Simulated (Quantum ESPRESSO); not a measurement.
# TiTe (P6_3/mmc) in Quantum ESPRESSO: reference runs

How does TiTe come out in PBE? The cell is run as given and disturbed.

Everything below comes from runs of Quantum ESPRESSO 7.5. Logs are shortened: lines on timing, memory, paths and dates and some standing lists are left out, and cuts for length are marked.

### 1 The structure

Symmetry: P6_3/mmc, No. 194, hexagonal system. The conventional cell has a = 3.842 Å, b = 3.842 Å, c = 6.403 Å, α = 90.00°, β = 90.00°, γ = 120.00°. Te (site symmetry -6m2) is surrounded by 6 Ti at 2.74 Å. Ti (site symmetry -3m) has 6 Te at 2.74 Å as nearest neighbours.

### 2 Single point, PBE

Input file pw.in:

```
&CONTROL
  calculation = 'scf'
  prefix = 'pwscf'
  outdir = './tmp'
  pseudo_dir = './pseudo'
  tprnfor = .true.
  tstress = .true.
  disk_io = 'low'
/
&SYSTEM
  ibrav = 0
  nat = 4
  ntyp = 2
  ecutwfc = 55
  ecutrho = 440
  nbnd = 26
  occupations = 'smearing'
  smearing = 'fd'
  degauss = 0.00367493
/
&ELECTRONS
  conv_thr = 8d-10
  electron_maxstep = 120
  mixing_beta = 0.5
/
ATOMIC_SPECIES
Te   127.6000 Te_pbe_v1.uspp.F.UPF
Ti    47.8670 ti_pbe_v1.4.uspp.F.UPF
CELL_PARAMETERS angstrom
   3.8420000000    0.0000000000    0.0000000000
  -1.9210000000    3.3272696013    0.0000000000
   0.0000000000    0.0000000000    6.4030000000
ATOMIC_POSITIONS crystal
Te     0.6666666667    0.3333333333    0.7500000000
Te     0.3333333333    0.6666666667    0.2500000000
Ti     0.0000000000    0.0000000000    0.5000000000
Ti     0.0000000000    0.0000000000    0.0000000000
K_POINTS automatic
8 8 4 0 0 0
```

Input file pp_density.in:

```
&INPUTPP
  prefix = 'pwscf'
  outdir = './tmp'
  filplot = 'density.dat'
  plot_num = 0
/
&PLOT
  nfile = 1
  filepp(1) = 'density.dat'
  iflag = 3
  output_format = 6
  fileout = 'density.cube'
/
```

Input file pp_potential.in:

```
&INPUTPP
  prefix = 'pwscf'
  outdir = './tmp'
  filplot = 'potential.dat'
  plot_num = 11
/
&PLOT
  nfile = 1
  filepp(1) = 'potential.dat'
  iflag = 3
  output_format = 6
  fileout = 'potential.cube'
/
```

Potentials or basis: SSSP 1.3 efficiency PBE.

The run is started by

```
$ OMP_NUM_THREADS=1 pw.x -in pw.in > pw.out
$ OMP_NUM_THREADS=1 pp.x -in pp_density.in > pp_density.out
$ OMP_NUM_THREADS=1 pp.x -in pp_potential.in > pp_potential.out
```

pw.out:

```text
This program is part of the open-source Quantum ESPRESSO suite
     for quantum simulation of materials; please cite
[... 9 lines left out ...]
     --------------------
     sticks:   dense  smooth     PW     G-vecs:    dense   smooth      PW
     Sum        1597     805    241                85965    30429    4807

     Using Slab Decomposition

     bravais-lattice index     =            0
     lattice parameter (alat)  =       7.2603  a.u.
     unit-cell volume          =     552.3641 (a.u.)^3
     number of atoms/cell      =            4
     number of atomic types    =            2
     number of electrons       =        36.00
     number of Kohn-Sham states=           26
     kinetic-energy cutoff     =      55.0000  Ry
     charge density cutoff     =     440.0000  Ry
     scf convergence threshold =      8.0E-10
     mixing beta               =       0.5000
     number of iterations used =            8  plain     mixing
     Exchange-correlation=  SLA  PW   PBX  PBC
                           (   1   4   3   4   0   0   0)

     celldm(1)=   7.260328  celldm(2)=   0.000000  celldm(3)=   0.000000
     celldm(4)=   0.000000  celldm(5)=   0.000000  celldm(6)=   0.000000

     crystal axes: (cart. coord. in units of alat)
               a(1) = (   1.000000   0.000000   0.000000 )
               a(2) = (  -0.500000   0.866025   0.000000 )
               a(3) = (   0.000000   0.000000   1.666580 )

     reciprocal axes: (cart. coord. in units 2 pi/alat)
               b(1) = (  1.000000  0.577350 -0.000000 )
               b(2) = (  0.000000  1.154701  0.000000 )
               b(3) = (  0.000000 -0.000000  0.600031 )

     PseudoPot. # 1 for Te read from file:
     Te_pbe_v1.uspp.F.UPF
     Pseudo is Ultrasoft + core correction, Zval =  6.0
     Generated by new atomic code, or converted to UPF format
     Using radial grid of  891 points,  5 beta functions with:
                l(1) =   0
                l(2) =   0
                l(3) =   1
                l(4) =   1
                l(5) =   2
     Q(r) pseudized with  6 coefficients,  rinner =    1.800   1.800   1.800
                                                       1.800   1.800

     PseudoPot. # 2 for Ti read from file:
     ti_pbe_v1.4.uspp.F.UPF
     Pseudo is Ultrasoft + core correction, Zval = 12.0
     Generated by new atomic code, or converted to UPF format
     Using radial grid of  851 points,  6 beta functions with:
                l(1) =   0
                l(2) =   0
                l(3) =   1
                l(4) =   1
                l(5) =   2
                l(6) =   2
     Q(r) pseudized with  6 coefficients,  rinner =    1.000   1.000   1.000
                                                       1.000   1.000

     atomic species   valence    mass     pseudopotential
     Te                6.00   127.60000     Te( 1.00)
     Ti               12.00    47.86700     Ti( 1.00)

     24 Sym. Ops., with inversion, found (12 have fractional translation)

   Cartesian axes

     site n.     atom                  positions (alat units)
         1        Te     tau(   1) = (   0.5000000   0.2886751   1.2499349  )
         2        Te     tau(   2) = (  -0.0000000   0.5773503   0.4166450  )
         3        Ti     tau(   3) = (   0.0000000   0.0000000   0.8332900  )
         4        Ti     tau(   4) = (   0.0000000   0.0000000   0.0000000  )

     number of k points=    30  Fermi-Dirac smearing, width (Ry)=  0.0037
                       cart. coord. in units 2pi/alat
        k(    1) = (   0.0000000   0.0000000   0.0000000), wk =   0.0078125
        k(    2) = (   0.0000000   0.0000000   0.1500078), wk =   0.0156250
        k(    3) = (   0.0000000   0.0000000  -0.3000156), wk =   0.0078125
        k(    4) = (   0.0000000   0.1443376   0.0000000), wk =   0.0468750
        k(    5) = (   0.0000000   0.1443376   0.1500078), wk =   0.0937500
        k(    6) = (   0.0000000   0.1443376  -0.3000156), wk =   0.0468750
[... 22 lines left out ...]
        k(   29) = (   0.2500000   0.5773503   0.1500078), wk =   0.0937500
        k(   30) = (   0.2500000   0.5773503  -0.3000156), wk =   0.0468750

     Dense  grid:    85965 G-vectors     FFT dimensions: (  50,  50,  90)

     Smooth grid:    30429 G-vectors     FFT dimensions: (  36,  36,  60)

     Initial potential from superposition of free atoms

     starting charge      33.9995, renormalised to      36.0000

     negative rho (up, down):  2.530E-03 0.000E+00
     Starting wfcs are   28 randomized atomic wfcs

     Self-consistent Calculation

     iteration #  1     ecut=    55.00 Ry     beta= 0.50
     Davidson diagonalization with overlap
     ethr =  1.00E-02,  avg # of iterations =  3.2

     Threshold (ethr) on eigenvalues was too large:
     Diagonalizing with lowered threshold

     Davidson diagonalization with overlap
     ethr =  6.40E-04,  avg # of iterations =  2.1

     negative rho (up, down):  2.106E-03 0.000E+00
[... 85 lines left out ...]
     iteration # 11     ecut=    55.00 Ry     beta= 0.50
     Davidson diagonalization with overlap
     ethr =  3.10E-12,  avg # of iterations =  2.6

     negative rho (up, down):  7.957E-04 0.000E+00

     End of self-consistent calculation

          k = 0.0000 0.0000 0.0000 (  3851 PWs)   bands (ev):

   -44.8953 -44.8812 -21.2376 -21.2376 -21.2305 -21.2188 -21.2188 -21.0600
    -1.6504   0.0978   5.2737   8.6985   8.6985  10.7417  11.3330  11.5347
    11.5347  11.8148  11.8148  11.9450  11.9450  13.4423  13.4423  14.7457
    15.3074  16.5280
[... 73 lines left out ...]
   -44.8859 -44.8859 -21.2646 -21.2646 -21.2365 -21.2365 -21.1374 -21.1374
    -0.0214  -0.0214   6.2003   6.2003   8.6341   8.6341   9.0362   9.0362
    11.4730  11.4730  12.9775  12.9775  13.5196  13.5196  14.5094  14.5094
    14.8856  14.8856

          k = 0.0000-0.5774 0.0000 (  3794 PWs)   bands (ev):

   -44.8925 -44.8785 -21.2843 -21.2571 -21.2485 -21.2272 -21.2168 -21.0541
     0.1636   0.1665   5.5810   7.1669   7.8739   7.8906   8.5931   9.3935
    10.4621  12.3468  12.9861  13.1681  13.2735  13.5560  13.8380  14.7041
    15.4802  16.5458

          k = 0.0000-0.5774 0.1500 (  3800 PWs)   bands (ev):

   -44.8904 -44.8806 -21.2803 -21.2611 -21.2454 -21.2303 -21.1933 -21.0782
     0.1739   0.1751   5.5961   6.4690   8.1591   8.4765   8.6931   9.2532
    10.7548  12.1255  13.2078  13.2096  13.3440  13.5819  13.7490  14.7954
    14.8742  15.3769

          k = 0.0000-0.5774-0.3000 (  3796 PWs)   bands (ev):

   -44.8855 -44.8855 -21.2707 -21.2707 -21.2379 -21.2379 -21.1360 -21.1360
     0.1840   0.1840   5.8333   5.8333   8.6000   8.6000   8.9541   8.9541
    11.4755  11.4755  13.2941  13.2941  13.5272  13.5272  14.1952  14.1952
    15.1423  15.1423
[... 101 lines left out ...]
   -44.8852 -44.8852 -21.2628 -21.2628 -21.2512 -21.2512 -21.1350 -21.1350
     0.3099   0.3099   6.3431   6.3431   7.4454   7.4454   8.6504   8.6504
    12.0309  12.0309  12.9896  12.9896  13.4764  13.4764  13.9009  13.9009
    15.9742  15.9742

     the Fermi energy is    12.4233 ev

!    total energy              =    -291.65564025 Ry
     estimated scf accuracy    <          3.7E-11 Ry
     smearing contrib. (-TS)   =      -0.00241949 Ry
     internal energy E=F+TS    =    -291.65322075 Ry

     The total energy is F=E-TS. E is the sum of the following terms:
     one-electron contribution =    -104.63577484 Ry
     hartree contribution      =      66.90873530 Ry
     xc contribution           =     -65.51392934 Ry
     ewald contribution        =    -188.41225187 Ry

     convergence has been achieved in  11 iterations

     negative rho (up, down):  7.957E-04 0.000E+00

     Forces acting on atoms (cartesian axes, Ry/au):

     atom    1 type  1   force =     0.00000000    0.00000000    0.00000000
     atom    2 type  1   force =     0.00000000    0.00000000    0.00000000
     atom    3 type  2   force =     0.00000000    0.00000000    0.00000000
     atom    4 type  2   force =     0.00000000    0.00000000   -0.00000000

     Total force =     0.000000     Total SCF correction =     0.000000

     Computing stress (Cartesian axis) and pressure

     negative rho (up, down):  7.957E-04 0.000E+00
          total   stress  (Ry/bohr**3)                   (kbar)     P=       81.85
   0.00043881  -0.00000000   0.00000000           64.55       -0.00        0.00
  -0.00000000   0.00043881   0.00000000           -0.00       64.55        0.00
   0.00000000  -0.00000000   0.00079156            0.00       -0.00      116.44

=------------------------------------------------------------------------------=
   JOB DONE.
=------------------------------------------------------------------------------=
```

Run time: 79 s. Hardware: 1 thread of Arm Neoverse V1, shared host; peak memory 0.38 GiB.

What came out:

- Free energy: -3968.1771 eV
- Pressure: 8.2 GPa
- Band gap on the k mesh: none (metal or under the smearing width)

Levels at points of the mesh, in eV from the Fermi level:
```csv
k point,band 16,band 17,band 18,band 19,band 20,band 21
"(0.00, 0.00, 0.00)",-0.89,-0.89,-0.61,-0.61,-0.48,-0.48
"(0.00, 0.00, -0.50)",-2.91,-0.06,-0.06,-0.06,-0.06,0.28
"(0.00, -0.50, 0.00)",-3.03,-1.96,-0.08,0.56,0.74,0.85
"(0.00, -0.50, -0.50)",-3.47,-0.95,-0.95,0.87,0.87,1.10
```

The run has no spin-orbit coupling, so splittings on Te are missing.

### 3 Single point, PBE (atoms moved at random, drawn with an rms of 0.05 Å)

pw.in: that of step 2 with these lines changed.

```diff
@@ -7,3 +7,3 @@
   tstress = .true.
-  disk_io = 'low'
+  disk_io = 'nowf'
 /
@@ -33,6 +33,6 @@
 ATOMIC_POSITIONS crystal
-Te     0.6666666667    0.3333333333    0.7500000000
-Te     0.3333333333    0.6666666667    0.2500000000
-Ti     0.0000000000    0.0000000000    0.5000000000
-Ti     0.0000000000    0.0000000000    0.0000000000
+Te     0.6780480000    0.3333160000    0.7564290000
+Te     0.3395530000    0.6661550000    0.2463310000
+Ti     0.0056240000    0.0033350000    0.4986600000
+Ti    -0.0102310000   -0.0019290000    0.0013040000
 K_POINTS automatic
```

Potentials or basis: SSSP 1.3 efficiency PBE.

The run is started by

```
$ OMP_NUM_THREADS=1 pw.x -in pw.in > pw.out
```

Run time: 4.9 min. Hardware: 1 thread of Arm Neoverse V1, shared host; peak memory 0.53 GiB.

It converged, with:

```
Free energy            : -3968.1362 eV
Pressure               : 8.4 GPa
Largest force          : 0.708 eV/Å
Band gap on the k mesh : none (metal or under the smearing width)
```

Forces in eV/Å, atoms in the order of the input:
```
Te  -0.443  0.043 -0.551
Te  -0.256  0.011  0.426
Ti   0.060 -0.109  0.156
Ti   0.639  0.055 -0.031
```

Stress tensor (GPa, compression positive):
```
 6.71 -0.32  0.03
-0.32  6.68 -0.15
 0.03 -0.15 11.87
```

Levels at points of the mesh, in eV from the Fermi level:
```tsv
k point	band 14	band 15	band 16	band 17	band 18	band 19	band 20	band 21	band 22	band 23
(0.00, 0.00, 0.00)	-1.69	-1.13	-0.97	-0.94	-0.54	-0.53	-0.46	-0.42	1.02	1.03
(0.00, 0.00, -0.50)	-3.00	-2.82	-2.79	-0.10	-0.08	-0.04	-0.01	0.21	0.36	2.43
(0.00, -0.50, 0.00)	-4.52	-3.82	-3.05	-1.93	-0.08	0.56	0.75	0.85	1.13	1.42
(0.00, -0.50, -0.50)	-3.82	-3.48	-3.43	-0.96	-0.92	0.85	0.89	1.07	1.13	1.69
(0.50, -0.50, 0.00)	-4.51	-3.82	-3.03	-1.95	-0.08	0.57	0.75	0.84	1.13	1.41
(-0.50, 0.00, 0.00)	-4.50	-3.84	-3.04	-1.95	-0.06	0.56	0.75	0.86	1.13	1.42
(0.50, -0.50, -0.50)	-3.82	-3.52	-3.39	-0.99	-0.89	0.85	0.89	1.08	1.12	1.68
(-0.50, 0.00, -0.50)	-3.80	-3.49	-3.46	-0.95	-0.93	0.85	0.90	1.08	1.13	1.67
```

The run has no spin-orbit coupling, so splittings on Te are missing.
